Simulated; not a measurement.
Be₂B, one cell by several methods

```yaml
crystal:
  lattice:
    - [0.00000, 2.33500, 2.33500]
    - [2.33500, 0.00000, 2.33500]
    - [2.33500, 2.33500, 0.00000]
  atoms:
    - { symbol: Be, position: [0.25000, 0.25000, 0.25000] }
    - { symbol: Be, position: [0.75000, 0.75000, 0.75000] }
    - { symbol: B, position: [0.00000, 0.00000, 0.00000] }
```

Atom numbers follow the list: Be1, Be2, B3.

The cell comes from COD entry 9009052, which wasn't checked; take it as a given geometry.

All numbers are computed: DFT, PBE, PAW with the program's default frozen-core files, scalar-relativistic; DFT, PBE, all-electron PAW with datasets made for the crystal, scalar-relativistic; DFT, PBE, all-electron LAPW, scalar-relativistic.

For PAW: a Γ-centred 12×12×12 k mesh, Fermi–Dirac smearing of 0.03 eV, cutoff 420 eV, no spin polarisation. The crystal-made all-electron datasets (AE datasets) take a cutoff of 260 eV at this cell. LAPW targets a basis error of 1 meV/atom. The runs share mesh, smearing and spin set-up. Plane-wave (PAW) pressures include the program's estimate of the Pulay term.

Stress and pressure are positive in compression.

Levels count from the Fermi level.

| quantity | PAW | AE datasets | LAPW |
| --- | --- | --- | --- |
| pressure (GPa) | -8.59 | -8.61 | -8.61 |
| highest filled level at U (eV) | -1.659 | -1.659 | -1.659 |
| lowest empty level at U (eV) | 4.500 | 4.501 | 4.501 |
| highest filled level at Γ (eV) | -11.002 | -11.001 | -11.001 |
| lowest empty level at Γ (eV) | 2.664 | 2.665 | 2.665 |
| highest filled level at X (eV) | -2.359 | -2.359 | -2.359 |
| lowest empty level at X (eV) | 3.321 | 3.322 | 3.322 |

PAW's pressure differs from the LAPW value by +0.02 GPa.

Cost: 3 timed runs behind this (inputs of 3 atoms) took 2.1 to 15 s of wall time each, on one thread (processor not recorded). The program was a development build.
